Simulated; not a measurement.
Where the states of ZrS lie

```
Zr S
1.0
     3.58774    0.00000    0.00000
     0.00000    3.58774    0.00000
     0.00000    0.00000    5.59907
Zr S
2 2
Direct
  0.00000 0.50000 0.81686
  0.50000 0.00000 0.18314
  0.00000 0.50000 0.30192
  0.50000 0.00000 0.69808
```

The cell is the one relaxed in the Materials Project (mp-7859), not relaxed further here; entries there can be hypothetical.

Theory: DFT, PBE, all-electron LAPW, scalar-relativistic.

Settings: a Γ-centred 10×10×7 k mesh, Fermi–Dirac smearing of 0.05 eV, basis error target 1 meV/atom, no spin polarisation.

States per eV and cell, averaged over 0.4 eV, from -7.4 to 2.4 eV, with energies (bin centres) from the Fermi level; empty bins are left out. The partial columns, the largest 5 alone, are projections on Löwdin-orthogonalised atomic shells (those that the program's projection atoms carry: the occupied ones and, for some elements, an empty d or f shell; other empty shells have no column), summed over atoms of an element. Weights on diffuse s and p shells depend on that basis and aren't pure angular character.

| E (eV) | total | Zr 4d | S 3p | Zr 5s | S 3s | Zr 4p |
| --- | --- | --- | --- | --- | --- | --- |
| -7.3 | 0.51 | 0.10 | 0.32 | 0.07 | 0.00 | 0.00 |
| -6.9 | 2.72 | 0.59 | 1.79 | 0.27 | 0.02 | 0.02 |
| -6.5 | 3.90 | 0.73 | 2.77 | 0.28 | 0.03 | 0.06 |
| -6.1 | 1.86 | 0.31 | 1.36 | 0.11 | 0.03 | 0.03 |
| -5.7 | 1.20 | 0.23 | 0.84 | 0.08 | 0.03 | 0.01 |
| -5.3 | 5.25 | 1.41 | 3.52 | 0.17 | 0.06 | 0.05 |
| -4.9 | 4.99 | 1.25 | 3.52 | 0.08 | 0.05 | 0.05 |
| -4.5 | 5.58 | 1.08 | 4.27 | 0.04 | 0.04 | 0.08 |
| -4.1 | 2.51 | 0.56 | 1.84 | 0.03 | 0.03 | 0.03 |
| -3.7 | 1.11 | 0.25 | 0.81 | 0.01 | 0.02 | 0.01 |
| -3.3 | 0.34 | 0.08 | 0.25 | 0.00 | 0.00 | 0.00 |
| -2.9 | 0.07 | 0.03 | 0.04 | 0.00 | 0.00 | 0.00 |
| -2.5 | 0.16 | 0.11 | 0.05 | 0.00 | 0.00 | 0.00 |
| -2.1 | 1.27 | 1.08 | 0.11 | 0.02 | 0.01 | 0.01 |
| -1.7 | 1.99 | 1.71 | 0.17 | 0.03 | 0.01 | 0.01 |
| -1.3 | 1.72 | 1.42 | 0.20 | 0.03 | 0.01 | 0.00 |
| -0.9 | 1.34 | 1.05 | 0.17 | 0.03 | 0.01 | 0.00 |
| -0.5 | 1.43 | 1.13 | 0.17 | 0.04 | 0.01 | 0.00 |
| -0.1 | 2.92 | 2.42 | 0.24 | 0.08 | 0.02 | 0.00 |
| 0.3 | 2.05 | 1.69 | 0.18 | 0.05 | 0.02 | 0.00 |
| 0.7 | 2.40 | 1.94 | 0.23 | 0.07 | 0.03 | 0.00 |
| 1.1 | 3.74 | 3.03 | 0.27 | 0.12 | 0.08 | 0.00 |
| 1.5 | 5.02 | 3.90 | 0.38 | 0.18 | 0.18 | 0.01 |
| 1.9 | 4.46 | 3.55 | 0.31 | 0.13 | 0.14 | 0.00 |
| 2.3 | 3.69 | 2.89 | 0.30 | 0.14 | 0.13 | 0.00 |

(1) Which of the resolved shells contributes most within 0.3 eV of the Fermi level?

Answers

(1) Zr 4d, with 83 % of all states there; S 3p follows with 8 %.

The run behind this (4 atoms in its input) needed 87 s of wall time on one thread (processor not recorded). The program was a development build.
